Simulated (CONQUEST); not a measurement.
BiClO:

```
CELL_PARAMETERS angstrom
3.88551 0.00000 0.00000
0.00000 3.88551 0.00000
0.00000 0.00000 7.34890
ATOMIC_POSITIONS crystal
Bi 0.50000 0.00000 0.32904
Bi 0.00000 0.50000 0.67096
Cl 0.00000 0.50000 0.14720
Cl 0.50000 0.00000 0.85280
O 0.50000 0.50000 0.50000
O 0.00000 0.00000 0.50000
```

- Program: CONQUEST 1.3
- Task: single point
- Functional: PBEsol
- Potentials or basis: PseudoDojo NC PBEsol, DZP, grid cutoff 150 Ha
- k mesh: 7 × 7 × 4
- Occupations: fermi-dirac, width 0.05 eV
- Spin: no spin polarisation

On this cell: pressure 2.4 GPa; largest force 0.624 eV/Å; band gap on the k mesh 2.44 eV, indirect (least direct gap 2.82 eV).

The same run follows on a disturbed copy (atoms moved at random, drawn with an rms of 0.05 Å):

```
CELL_PARAMETERS angstrom
3.88551 0.00000 0.00000
0.00000 3.88551 0.00000
0.00000 0.00000 7.34890
ATOMIC_POSITIONS crystal
Bi 0.47917 0.01227 0.32778
Bi 0.99005 0.49460 0.67028
Cl 0.99836 0.50453 0.14676
Cl 0.49449 0.99199 0.84852
O 0.50309 0.48829 0.49877
O 0.97166 0.99389 0.50111
```

Question: What changes?

Answer: The energy moves by +12.1 meV/atom; pressure 2.8 GPa; largest force 0.901 eV/Å; band gap on the k mesh 2.37 eV, indirect (least direct gap 2.76 eV).

Forces in eV/Å, atoms in the order of the input:
```
Bi   0.025 -0.444 -0.535
Bi   0.096  0.001  0.614
Cl  -0.133 -0.110 -0.068
Cl  -0.002  0.029  0.146
O   -0.739  0.515 -0.004
O    0.743  0.021 -0.163
```

Stress tensor (GPa, compression positive):
```
 2.71 -0.01  0.49
-0.01  3.34  1.05
 0.49  1.05  2.22
```

Caveats: spin-orbit coupling is left out, which as a rule narrows the gap of such compounds by several tenths of an eV; an odd mesh through Γ misses points on the zone boundary, where band edges often lie; the basis of atomic orbitals isn't converged, which shifts pressures, moduli and gaps.

Run times: of two timed runs behind this (PBEsol single point), the shorter took 3.4 min of wall time and the longer 4 min, on one thread of Intel Xeon at 2.5 GHz (Skylake/Cascade Lake). Launch command: `OMP_NUM_THREADS=1 Conquest`. The hosts were shared, so the times are rough.
